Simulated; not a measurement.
BaAs2Ru2:

```
CELL_PARAMETERS angstrom
-2.08560 2.08560 6.21246
2.08560 -2.08560 6.21246
2.08560 2.08560 -6.21246
ATOMIC_POSITIONS crystal
Ba 0.00000 0.00000 0.00000
Ru 0.25000 0.75000 0.50000
Ru 0.75000 0.25000 0.50000
As 0.34863 0.34863 0.00000
As 0.65137 0.65137 0.00000
```

The cell is a database's computed one.

Base run:

```yaml
Program: an electronic-structure code
Functional: LDA
Potentials_or_basis: built-in PAW
Cutoff: "420 eV (not typed: the program's choice for these potentials)"
k_mesh: 9 × 9 × 9
Occupations: fermi-dirac, width 0.05 eV
Spin: no spin polarisation
```

Its results: band gap on the k mesh none (metal or under the smearing width); pressure -5.7 GPa; largest force 0.169 eV/Å.

Task: The run is repeated on the same cell with these changes: functional from LDA to PBEsol. What comes out?

Result: Band gap on the k mesh none (metal or under the smearing width); pressure -3.0 GPa; largest force 0.060 eV/Å.

PBEsol binds less tightly than LDA, so the same cell stands under more pressure.

Caveats: the PAW data sets come from PBE, with cores solved anew for the run's functional, which leaves a small shift of forces and pressure; the density of states is complete only up to the lowest level of the last band computed.

Cost: of two timed runs behind this (inputs of 5 atoms), the shorter took 23 s of wall time and the longer 26 s, on 2 threads of Intel Xeon Platinum 8488C (Sapphire Rapids). Launch command: `dft run input.yaml --threads 2 --pin off --max-ram 5632MiB --backend cpu --events-out ev --progress --plain --runs-dir out`. The hosts were shared, and the program was a development build.
